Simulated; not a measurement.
A surface is cut from this relaxed crystal of TaCuN$_{2}$:

```cif
data_structure
_symmetry_space_group_name_H-M 'R-3m:H'
_symmetry_Int_Tables_number 166
_cell_length_a 3.1539
_cell_length_b 3.1539
_cell_length_c 17.5262
_cell_angle_alpha 90.000
_cell_angle_beta 90.000
_cell_angle_gamma 120.000
_cell_volume 150.98
loop_
_atom_site_label
_atom_site_type_symbol
_atom_site_symmetry_multiplicity
_atom_site_Wyckoff_symbol
_atom_site_fract_x
_atom_site_fract_y
_atom_site_fract_z
_atom_site_occupancy
Ta1 Ta 3 b 0.66667 0.33333 0.83333 1
Cu1 Cu 3 a 0.00000 0.00000 0.00000 1
N1 N 6 c 0.33333 0.66667 0.77269 1
```

Miller indices refer to the conventional cell of R-3m (No. 166), a = 3.154 Å, b = 3.154 Å, c = 17.526 Å, α = 90.00°, β = 90.00°, γ = 120.00°. The bulk's gap is 0.50 eV.

The (001) slab of 8 planes, 9.8 Å thick with 15 Å of vacuum as cut; outer planes Cu (top) and N (bottom).

All numbers below come from DFT PBE, scalar-relativistic, plane waves, PAW. Plane waves to 420 eV, a k mesh through Γ of 12×12×1 on the computed 8-atom cell and Gaussian smearing (0.05 eV); no spin polarisation. A dipole correction removes the field between periodic images along c.

This cut of an insulator is polar or leaves open shells, so the slab is metallic here; real surfaces compensate by reconstruction or adsorbates.

Results for the relaxed slab:

```json
{
 "Surface energy (mean of both faces)": "1.89 J/m²",
 "Gap of the slab on the mesh": "none (metal or semimetal)",
 "Work function": "4.50 eV (top), 7.05 eV (bottom)",
 "Dipole of the slab along +c, per cell": "0.12 e·Å"
}
```

Relaxation lowers the energy by 0.194 J/m² a face; the largest move is 0.099 Å.

| plane (bottom to top) | atoms | spacing to next, bulk (Å) | relaxed (Å) | change (%) |
| --- | --- | --- | --- | --- |
| 1 | N | 1.063 | 0.903 | -15.0 |
| 2 | Ta | 1.063 | 1.193 | +12.2 |
| 3 | N | 1.858 | 1.823 | -1.9 |
| 4 | Cu | 1.858 | 1.867 | +0.5 |
| 5 | N | 1.063 | 1.041 | -2.0 |
| 6 | Ta | 1.063 | 1.085 | +2.1 |
| 7 | N | 1.858 | 1.872 | +0.7 |
| 8 | Cu |  |  |  |

Spin-orbit coupling is left out, which matters for the bands of heavy elements. Gaps are read on the k points sampled, so a band crossing between them can be missed.

Wall times, where recorded: PBE single point (2 runs, 4 to 8 atoms), 42 to 47 s each; PBE cell relaxation (4 atoms), 3.7 min; PBE relaxation (8 atoms), 3.9 min. They ran on one thread (processor not recorded). The times give a sense of scale, and aren't a controlled comparison. The program was a development build.
